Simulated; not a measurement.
## Settings and field gradients in Sn7Ir3

Cell: an entry of the Crystallography Open Database (COD), taken as it stands.

Space group Im-3m (No. 229); a = 9.3529 Å.

| site | Wyckoff | site symmetry | x | y | z |
| --- | --- | --- | --- | --- | --- |
| Sn1 | 12d | -4m.2 | 0.2500 | 0.0000 | 0.5000 |
| Sn7 | 16f | .3m | 0.1650 | 0.1650 | 0.1650 |
| Ir | 12e | 4m.m | 0.3428 | 0.0000 | 0.0000 |

One atom of each set is listed; the run and its k-mesh use a cell of 20 atoms with edges of 8.10, 8.10, 8.10 Å.

Reference run. Level of theory: DFT, PBE, plane waves and PAW, scalar-relativistic, 420 eV cutoff, Γ-centred 5×5×5 k-points, Fermi–Dirac smearing 0.05 eV.

It gives V_zz (10²¹ V/m²) Sn1 -10.60 (η 0.00), Ir -0.70 (η 0.00), among others. Each of these runs changes the input as listed (caps on SCF iterations aside):

A. accuracy: not typed → high
B. kpoints.mp_grid.grid: [5, 5, 5] → [6, 6, 6]; scf.occupations.method: fermi_dirac → methfessel_paxton; scf.occupations.width: 0.05 → 0.3; hamiltonian.dispersion: not typed → d4

Task: How does each run end, and how far do the gradients move?

Result: 

```csv
run,Sn1 V_zz (η),Ir V_zz (η),"largest change of a gradient tensor, all atoms",note
A,-10.60 (0.00),-0.70 (0.00),0.00,converged
B,-10.53 (0.00),-0.39 (0.00),0.30,converged
```

Run B moves them most, on Ir (V_zz from -0.70 to -0.39).

Run B changes kpoints.mp_grid.grid, scf.occupations together, so the table can't tell their shares apart.

On the reference run: At this cell the PBE pressure is 7 GPa, so with PBE the cell would grow if it were relaxed. The run finds no gap above 0.1 eV (a metal, or nearly one), so the gradients can move by 10 % or more with the k-mesh. Spin–orbit coupling is left out, which by the program's warning shifts gradients at and beside heavy atoms such as Ir by some per cent, and by up to a factor of two.

Timing: 3 timed runs behind this (inputs of 20 atoms) needed 2 to 3.5 min of wall time each, on one thread of Intel Xeon Platinum 8488C (Sapphire Rapids). Launch command: `dft run input.yaml --threads 1 --pin off --max-ram 3072MiB --backend cpu --events-out ev --progress --plain --runs-dir out`. The hosts were shared, so the times are rough. The program was a development build.
